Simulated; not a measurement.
Write the native input for the program that does the following.

| Quantity | Value |
| --- | --- |
| Task | single point |
| Functional | PBE |
| Potentials or basis | built-in PAW |
| Cutoff | 420 eV (not typed: the program's choice for these potentials) |
| k mesh | 9 × 9 × 9 |
| Occupations | fermi-dirac, width 0.05 eV |
| Spin | collinear spin, random start |
| Starting moments | [0.0, 0.0, 0.0, -1.07, -0.39] μB |

SrNi2As2:

```xyz
5
Lattice="-2.0366 2.0366 5.4956 2.0366 -2.0366 5.4956 2.0366 2.0366 -5.4956" Properties=species:S:1:pos:R:3 pbc="T T T"
Sr    0.0000    0.0000    0.0000
As    0.0000    0.0000    3.8989
As    0.0000    0.0000    7.0923
Ni    2.0366    0.0000    2.7478
Ni    0.0000    2.0366    2.7478
```

The cell is a database's computed one.

One way to write it, as run:

input.yaml

```yaml
crystal:
  lattice:
    - [-2.0366277325, 2.0366277325, 5.4956000884]
    - [2.0366277325, -2.0366277325, 5.4956000884]
    - [2.0366277325, 2.0366277325, -5.4956000884]
  atoms:
    - { symbol: Sr, position: [0.0, 0.0, 0.0] }
    - { symbol: As, position: [0.35472677, 0.35472677, 0.0] }
    - { symbol: As, position: [0.64527323, 0.64527323, 0.0] }
    - { symbol: Ni, position: [0.25, 0.75, 0.5], spin: -1.07 }
    - { symbol: Ni, position: [0.75, 0.25, 0.5], spin: -0.39 }
hamiltonian:
  xc: pbe
  pseudopotentials: { kind: paw }
magnetization:
  spin_polarized: true
kpoints:
  mp_grid: { grid: [9, 9, 9] }
scf:
  occupations: { method: fermi_dirac, width: 0.05 }
output:
  forces: true
  stress: true
  eigenvalues: true
```

Potentials or basis: built-in PAW.

Command:

```bash
$ dft run input.yaml --threads 2 --pin off --max-ram 5632MiB --backend cpu --events-out ev --progress --plain --runs-dir out
```

Results of the run:

The pressure is 2.4 GPa. The largest force is 0.353 eV/Å and the band gap on the k mesh is none (metal or under the smearing width). The net moment is 0.00 μB per cell. The absolute moment is 0.00 μB per cell.

Caveat: the starting moments weren't kept.

It took 44 s on 2 threads of Intel(R) Xeon(R) Platinum 8375C CPU @ 2.90GHz (Ice Lake) (shared host), peak memory 0.77 GiB.
